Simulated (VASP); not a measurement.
BiSe, 2 atoms in the cell. The structure is cubic, space group Fm-3m (No. 225). Conventional cell: a = 6.162 Å, b = 6.162 Å, c = 6.162 Å, α = 90.00°, β = 90.00°, γ = 90.00°. Bi (site symmetry m-3m) has 6 Se at 3.08 Å as nearest neighbours. Se (site symmetry m-3m) is surrounded by 6 Bi at 3.08 Å. Measurements of this composition are mostly on another form, of space group No. 164. The cell isn't the ideal one: Y -> Bi on all its sites, cell and atoms relaxed.

```yaml
Program: VASP 6.6.1
Task: single point
Functional: PBE
Potentials_or_basis: VASP PAW PBE potentials, release 64 (Bi_d, Se)
Cutoff: 520 eV
k_mesh: 6 × 6 × 6
Occupations: gaussian, width 0.1 eV
Spin: no spin polarisation
Dipole_correction: no
Further_INCAR_settings: ALGO = Normal; EDIFF = 1e-06; NBANDS = 18
```

Potentials or basis: VASP PAW PBE potentials, release 64 (Bi_d, Se).

Command:

```sh
$ cat potpaw_PBE.64/Bi_d/POTCAR potpaw_PBE.64/Se/POTCAR > POTCAR
$ mpirun -np 1 vasp_std > vasp.out
```

Hardware: 1 thread of Intel(R) Xeon(R) Platinum 8488C (Sapphire Rapids), with other jobs on the host.

Problem. Estimate the wall time of this run.

Solution. Wall time 7.9 s on 1 thread of Intel(R) Xeon(R) Platinum 8488C (Sapphire Rapids), with other jobs on the host, peak memory 0.17 GiB. Counts: scf iterations 12, k points 16.
